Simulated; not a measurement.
**Calculated gradients around a point defect for InP with nitrogen replacing P**

Defect: nitrogen replacing P, neutral cell, 54 atoms; a supercell of InP (zinc blende type, F-43m) built from a COD entry, with the ions relaxed around the defect (PBE).

Space group F-43m (No. 216); a = 17.6061 Å.

| site | Wyckoff | site symmetry | x | y | z |
| --- | --- | --- | --- | --- | --- |
| In1 | 16e | .3m | 0.4259 | 0.0741 | 0.4259 |
| In3 | 24g | 2.mm | 0.7500 | 0.0833 | 0.7500 |
| In5 | 48h | ..m | 0.7495 | 0.9165 | 0.5835 |
| In14 | 4d | -43m | 0.7500 | 0.7500 | 0.7500 |
| In18 | 16e | .3m | 0.0830 | 0.5830 | 0.9170 |
| N | 4a | -43m | 0.5000 | 0.0000 | 0.5000 |
| P29 | 48h | ..m | 0.6643 | 0.0007 | 0.6643 |
| P32 | 16e | .3m | 0.8333 | 0.8333 | 0.6667 |
| P36 | 16e | .3m | 0.1664 | 0.6664 | 0.8336 |
| P42 | 24f | 2.mm | 0.0000 | 0.6669 | 0.0000 |

One atom of each set is listed; the run and its k-mesh use a cell of 54 atoms with edges of 12.45, 12.45, 12.45 Å.

The numbers come from a DFT calculation (PBE, plane waves and PAW (field gradients read without the response of the frozen cores, which leaves them typically 4 to 6 % off), scalar-relativistic, 420 eV cutoff, Γ-centred 3×3×3 k-points, Fermi–Dirac smearing 0.01 eV).

V_zz is the principal component of the electric field gradient with the largest magnitude, η = (V_xx − V_yy)/V_zz and C_Q = eQV_zz/h.

Moments used: Q(14N) = 20.44 mb; Q(115In) = 772.0 mb. A dash for C_Q marks nuclei without such a moment.

Question: List the sites by distance from the defect with their parameters.

Answer: The run is not spin-polarised.

| site | atoms alike | distance (Å) | to the next image (Å) | V_zz (10²¹ V/m²) | η | C_Q (MHz) |
| --- | --- | --- | --- | --- | --- | --- |
| N | 1 | 0.00 | 12.45 | 0.00 | – | 0 |
| In1 | 4 | 2.26 | 10.68 | -0.31 | 0.00 | -5.83 |
| P29 | 12 | 4.09 | 8.36 | 1.58 | 0.25 | – |
| In5 | 12 | 4.86 | 8.68 | -0.57 | 0.67 | -10.6 |
| P42 | 6 | 5.86 | 9.28 | -0.013 | 0.22 | – |
| In3 | 6 | 6.39 | 6.39 | -2.28 | 0.18 | -42.5 |
| P32 | 4 | 7.19 | 7.19 | -0.13 | 0.00 | – |
| P36 | 4 | 7.19 | 7.19 | -0.30 | 0.00 | – |
| In14 | 1 | 7.62 | 7.62 | 0.00 | – | 0 |
| In18 | 4 | 7.63 | 7.63 | 0.55 | 0.00 | 10.3 |

In the pure host every site is cubic and has no gradient, so all of these come from the defect and its images; values under about 0.05 can also be noise of the relaxation.

The impurity has 4 In at 2.26 Å.

The defect repeats with the cell of 54 atoms, so it feels its images. In3, P32, P36, In14 and In18 lie about as near to a second image as to the first, so V_zz and η there (zeros too) aren't those beside a lone defect. The relaxation keeps the site symmetry -43m of the start, so the impurity can't leave its site; a start off the site could end lower. The gap on the mesh is only 0.18 eV, so the electronic state itself may be unsound. Without spin–orbit coupling (the program notes it for In) the gradients can shift by some per cent, and by up to a factor of two as the program warns. With a gap of 0.2 eV on this mesh, small gradients can still move by 0.1 × 10²¹ V/m² or more as the k-mesh gets denser.

Cost: the run behind this (54 atoms in its input) took 6.6 min of wall time on 4 threads of Arm Neoverse V1, with a peak memory of 6.4 GiB. The command was `dft run input.yaml --threads 4 --pin off --max-ram 8192MiB --backend cpu --events-out ev --progress --plain --runs-dir out`. The machine was shared, and the program was a development build.
